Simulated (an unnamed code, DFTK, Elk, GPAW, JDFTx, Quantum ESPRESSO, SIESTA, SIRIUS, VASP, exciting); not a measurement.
**SrO: 12 runs at one level of theory**

```xyz
2
Lattice="0.0000 2.5663 2.5663 2.5663 0.0000 2.5663 2.5663 2.5663 0.0000" Properties=species:S:1:pos:R:3 pbc="T T T"
Sr    2.5663    2.5663    2.5663
O     0.0000    0.0000    0.0000
```

Alike in all runs: task equation of state; functional PBE; k mesh 9 × 9 × 9; occupations fermi-dirac, width 0.05 eV; no spin polarisation; no spin-orbit coupling.

```tsv
program and potentials	plane-wave cutoff (eV)	notes	equilibrium volume (Å³/atom)	bulk modulus (GPa)
SIRIUS, all-electron FP-LAPW, apw+lo standard	-	-	17.51	86.4
SIRIUS, PseudoDojo 0.4.1 PBE standard (scalar relativistic)	1152	-	17.49	84.8
DFTK, PseudoDojo SR PBE 0.4.1 standard (PBE)	1143	-	17.49	84.7
Quantum ESPRESSO, SSSP 1.3 efficiency PBE	748	-	17.53	84.5
JDFTx, PseudoDojo-SR-PBE-0.5-standard	1143	-	17.49	85.1
exciting, all-electron LAPW+lo, shipped species files, valence relativity iora*	-	-	17.52	87.0
GPAW, GPAW PAW data sets (gpaw-data 1.2.1)	800	-	17.63	84.3
Elk, all-electron APW+lo, large basis	-	-	17.52	84.4
SIESTA, files PseudoDojo sr-pbe-0.4.1-standard, DZP (energy shift 0.003 Ry; two zetas on semicore shells; d shell added on Sr)	-	atomic basis	17.61	92.0
VASP, PBE PAW files O, Sr_sv, 520 eV	520	-	17.65	84.2
unnamed code, all-electron LAPW, scalar-relativistic	-	-	17.52	84.6
unnamed code, unnamed-code PAW (earlier soft set)	420	-	17.53	84.7
```

The equilibrium volume spans 17.49 (SIRIUS, PseudoDojo 0.4.1 PBE standard (scalar relativistic)) to 17.65 Å³/atom (VASP, PBE PAW files O, Sr_sv, 520 eV), with all-electron results at 17.51 to 17.52. The bulk modulus spans 84.2 (VASP, PBE PAW files O, Sr_sv, 520 eV) to 92.0 GPa (SIESTA, files PseudoDojo sr-pbe-0.4.1-standard, DZP (energy shift 0.003 Ry; two zetas on semicore shells; d shell added on Sr)), with all-electron results at 84.4 to 87.0. Rows in atomic bases carry the error of their basis and grid, which can be large.

Differences between rows come from potentials, basis sets and numerical settings, since the functional is the same but for its coding. Runs on potential files found faulty are left out.

Run times (inputs of 2 atoms): PBE equation of state in the unnamed code (2 runs), 6.3 to 35 s each on one thread. The hosts were shared, so the times are rough. The unnamed code was a development build. The version of Quantum ESPRESSO was 7.5.
